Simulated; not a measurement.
WO3:

```
W O
1.0
     7.29800    0.00000    0.00000
    -3.64900    6.32025    0.00000
     0.00000    0.00000    3.89900
W O
3 9
Direct
  0.00000 0.50000 0.00000
  0.50000 0.50000 0.00000
  0.50000 0.00000 0.00000
  0.42400 0.21200 0.00000
  0.21200 0.78800 0.00000
  0.78800 0.57600 0.00000
  0.57600 0.78800 0.00000
  0.78800 0.21200 0.00000
  0.21200 0.42400 0.00000
  0.00000 0.50000 0.50000
  0.50000 0.50000 0.50000
  0.50000 0.00000 0.50000
```

| Item | Value |
| --- | --- |
| Program | unnamed code |
| Task | relaxation of cell and atoms |
| Functional | PBEsol |
| Dispersion | D4 |
| Potentials or basis | built-in PAW |
| Cutoff | 420 eV (not typed: the program's choice for these potentials) |
| k mesh | 4 × 4 × 7 |
| Occupations | fermi-dirac, width 0.05 eV |
| Spin | no spin polarisation |

At the start: volume 14.99 Å³/atom.

Q: How do energy, volume and symmetry change on relaxing?

A: It ends after 7 steps and the volume is 14.89 Å³/atom (-0.7 %); space group P6/mmm (No. 191, to 0.05 Å).

The path:
| step | energy change (eV) | largest force (eV/Å) | volume (Å³) |
| --- | --- | --- | --- |
| 1 | 0.0000 | 0.1343 | 179.84 |
| 2 | -0.2811 | 0.0496 | 178.39 |
| 3 | -0.2807 | 0.0051 | 178.74 |
| 4 | -0.2811 | 0.0005 | 178.64 |
| 5 | -0.2804 | 0.0005 | 178.64 |
| 6 | -0.2805 | 0.0000 | 178.64 |
| 7 | -0.2807 | 0.0000 | 178.64 |

Final structure:
```xyz
12
Lattice="7.3739 0.0000 0.0000 -3.6870 6.3860 0.0000 0.0000 0.0000 3.7936" Properties=species:S:1:pos:R:3 pbc="T T T"
W    -1.8435    3.1930    0.0000
W     1.8435    3.1930    0.0000
W     3.6870    0.0000    0.0000
O     2.3695    1.3681    0.0000
O    -1.3174    5.0180    0.0000
O     3.6870    3.6499    0.0000
O     1.3174    5.0180    0.0000
O     5.0044    1.3681    0.0000
O     0.0000    2.7361    0.0000
O    -1.8435    3.1930    1.8968
O     1.8435    3.1930    1.8968
O     3.6870    0.0000    1.8968
```

Caveat: the plane-wave basis is chosen anew once the cell has moved, so the energies of steps on either side of that aren't comparable; the pressure holds a Pulay correction of +0.6 GPa for the finite cutoff; the PAW data sets come from PBE, with cores solved anew for the run's functional, which leaves a small shift of forces and pressure.

Timing: a run of the PBEsol+D4 cell relaxation behind this (12 atoms in its input) needed 21 s on 4 threads of Intel Xeon 6975P-C (Granite Rapids), with a peak memory of 0.68 GiB. Command: `dft run input.yaml --threads 4 --pin off --max-ram 11264MiB --backend cpu --events-out ev --progress --plain --runs-dir out`. The host was shared with other jobs. The program was a development build.
